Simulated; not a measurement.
# Z2 indices of HgI (computed with an electronic-structure code)

Space group I4/mmm (No. 139), 4 atoms in the cell of the first input below: a = 6.827 Å, b = 6.827 Å, c = 6.827 Å, α = 138.07°, β = 138.07°, γ = 60.79°.

The structure is a measured one, not always of the ambient phase, with its volume kept and shape and atoms relaxed (pressure 1.6 GPa with this functional, without spin–orbit coupling). Functional: PBE.

Input:

```yaml
crystal:
  lattice:
    - [-2.4424437329, 2.4424437329, 5.8887545322]
    - [2.4424437329, -2.4424437329, 5.8887545322]
    - [2.4424437329, 2.4424437329, -5.8887545322]
  atoms:
    - { symbol: Hg, position: [0.112299411, 0.112299411, 0.0] }
    - { symbol: Hg, position: [0.887700589, 0.887700589, 0.0] }
    - { symbol: I, position: [0.3489932646, 0.3489932646, 0.0] }
    - { symbol: I, position: [0.6510067354, 0.6510067354, 0.0] }
basis:
  ecutwfc: 420
  ecutrho_ratio: 4
kpoints:
  mp_grid: { grid: [6, 6, 6] }
hamiltonian:
  xc: pbe
scf:
  occupations: { method: gaussian, width: 0.05 }
output:
  forces: true
  stress: true
  eigenvalues: true
  populations: true
  topological_invariants: true
magnetization:
  noncollinear: true
  spin_orbit: true
```

```bash
dft run input.yaml --threads 8 --pin off --max-ram 15360MiB --backend cpu --events-out ev --progress --plain --runs-dir out
```

Time: 6.8 min on 8 threads of Arm Neoverse V1, with other jobs on the host, peak memory 2.3 GiB.

Without spin–orbit coupling the gap on a 10×10×10 mesh is 1.22 eV. With it, in a separate run (self-consistent on 8×8×8, bands on 12×12×12), a gap of 1.20 eV parts the filled from the empty bands, against 1.24 eV on its self-consistent mesh (a gap on a mesh is an upper bound, as the edges may lie between its points, so gaps on unlike meshes don't measure the coupling's effect alone). The indices are those of the lowest 74 bands, and their direct separation from the next band is open.

Odd-parity bands among them at the eight time-reversal-invariant momenta (inversion centre at 0.000 0.000 0.000):

| k | odd bands |
| --- | --- |
| 0.0 0.0 0.0 | 36 |
| 0.0 0.0 0.5 | 36 |
| 0.0 0.5 0.0 | 36 |
| 0.0 0.5 0.5 | 36 |
| 0.5 0.0 0.0 | 36 |
| 0.5 0.0 0.5 | 36 |
| 0.5 0.5 0.0 | 36 |
| 0.5 0.5 0.5 | 36 |

Problem. What are the Z2 indices by the rule of Fu and Kane?

Solution. Each Kramers pair counts once, so δ = (−1)^(odd bands / 2): +, +, +, +, +, +, +, +. The product of all eight gives ν0, the products over the planes k_i = 1/2 the weak indices: (0;000). The Wilson-loop planes give (0;000).

Problem. The cell is scaled in volume by 0.96 and 1.05 with the atoms carried along. Do the indices change?

Solution. No.

```
volume ratio  pressure with spin–orbit coupling (GPa)  smallest direct separation sampled (eV)             at k  separation       Z2
        0.96                                      2.8                                    1.713  0.33 0.33 -0.33        open  (0;000)
        1.00                                      1.3                                    1.599  0.33 0.33 -0.33        open  (0;000)
        1.05                                     -0.1                                    1.464  0.33 0.33 -0.33        open  (0;000)
```

Caveats: Kohn–Sham gaps are too small; Z2 indices don't see topology that rests on crystal symmetry, and an even number of inversions cancels; atoms feel forces of up to 0.12 eV/Å at volume ratio 0.96; atoms feel forces of up to 0.22 eV/Å at volume ratio 1.05.

HgI is an ordinary insulator in the Z2 sense at all three volumes: strong spin–orbit coupling on heavy atoms doesn't suffice without a band inversion. The parities fit a simple bonding picture. Mercury(I) forms Hg–Hg pairs, here centred on the inversion point. The filled semicore and iodine valence shells supply equal numbers of even and odd combinations, while the σ bond between the mercury atoms adds one even Kramers pair. This accounts for the 36 odd bands at every invariant momentum, and suggests that the σ bonding level stays filled and its odd antibonding partner empty throughout the zone.

The direct separation shrinks from 1.713 to 1.464 eV on expansion, probably because uniform scaling stretches the Hg–Hg and Hg–I bonds and so weakens the bonding–antibonding splitting. In the real crystal, the soft contacts between molecules would take up most of the volume change, so this trend doesn't establish how the gap responds to pressure.
